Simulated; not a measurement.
Mg: other elements on the same sites

Theory: DFT r2SCAN, scalar-relativistic, plane waves, PAW. (500 eV cutoff, 16×16×16 k-mesh, Gaussian smearing of 0.10 eV, no spin polarisation)

Reference structure (relaxed):

```cif
data_structure
_symmetry_space_group_name_H-M 'P 1'
_symmetry_Int_Tables_number 1
_cell_length_a 3.0867
_cell_length_b 3.0867
_cell_length_c 3.0867
_cell_angle_alpha 107.717
_cell_angle_beta 107.717
_cell_angle_gamma 113.039
_cell_volume 22.57
loop_
_atom_site_label
_atom_site_type_symbol
_atom_site_fract_x
_atom_site_fract_y
_atom_site_fract_z
_atom_site_occupancy
Mg1 Mg 0.00000 0.00000 0.00000 1
```

Each substitution replaces an element on all its sites; cell and atoms are then relaxed within the symmetry of the start. The crystals needn't be the stable forms of their compositions. Mesh and smearing follow each crystal's size and gap, and collinear spin was kept, from parallel moments, in Co, Fe alone; the others ran without spin polarisation.

Energies of formation count from the elements' standard states in the same functional (gases as molecules, bromine and mercury as crystals, carbon as graphite, phosphorus as black phosphorus), at zero temperature and without zero-point motion.

With moments and this functional the run may sit in a state above the lowest one.

Problem. Rank these by volume per atom, smallest first.
A. Be (Mg→Be)
B. Na (Mg→Na)
C. Fe (Mg→Fe)
D. Cu (Mg→Cu)
E. Co (Mg→Co)
F. Mg (the start)
G. Sn (Mg→Sn)

Solution. A (7.82 Å³), E (10.95 Å³), D (11.48 Å³), C (11.78 Å³), F (22.57 Å³), G (27.18 Å³), B (37.74 Å³).

Problem. Rank them by formation energy in this structure, most negative first. Some lie within 10 meV/atom of each other, which is a tie at this accuracy.
A. Cu (Mg→Cu)
B. Be (Mg→Be)
C. Na (Mg→Na)
D. Fe (Mg→Fe)
E. Mg (the start)
F. Sn (Mg→Sn)
G. Co (Mg→Co)

Solution. G (-0.038 eV/atom), D (-0.001 eV/atom), C (0.000 eV/atom), E (0.026 eV/atom), A (0.037 eV/atom), B (0.101 eV/atom), F (0.230 eV/atom).

Timing: 14 of the runs behind this took 5.4 s to 3.9 min of wall time each (median 33 s), on one thread (processor not recorded). The program was a development build.
